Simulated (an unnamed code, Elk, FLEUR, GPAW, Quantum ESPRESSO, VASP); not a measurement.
## One calculation of Pd, 7 ways

```
Pd
1.0
     0.00000    1.94650    1.94650
     1.94650    0.00000    1.94650
     1.94650    1.94650    0.00000
Pd
1
Direct
  0.00000 0.00000 0.00000
```

Alike in all runs: task equation of state; functional PBE; k mesh 12 × 12 × 12; occupations fermi-dirac, width 0.05 eV; no spin polarisation; no spin-orbit coupling.

| program and potentials | plane-wave cutoff (eV) | notes | equilibrium volume (Å³/atom) | bulk modulus (GPa) |
| --- | --- | --- | --- | --- |
| FLEUR, all-electron, FLAPW | - | - | 15.30 | 169.5 |
| GPAW, GPAW PAW data sets (gpaw-data 1.2.1) | 600 | - | 15.31 | 167.7 |
| unnamed code, all-electron LAPW, scalar-relativistic | - | - | 15.30 | 168.0 |
| Elk, all-electron APW+lo, large basis | - | - | 15.30 | 167.7 |
| unnamed code, unnamed-code PAW (earlier soft set) | 420 | - | 15.31 | 167.8 |
| Quantum ESPRESSO, SSSP 1.3 efficiency PBE | 816 | - | 15.31 | 168.8 |
| VASP, PBE PAW files Pd, 520 eV | 520 | - | ? | ? |

Estimate from the other rows what the run with VASP, PBE PAW files Pd, 520 eV gave.

Equilibrium volume 15.29 Å³/atom; bulk modulus 167.5 GPa. The other rows, which needn't bracket it: equilibrium volume 15.30 to 15.31; bulk modulus 167.7 to 169.5.

The unnamed code was a development build. The version of Quantum ESPRESSO was 7.5.
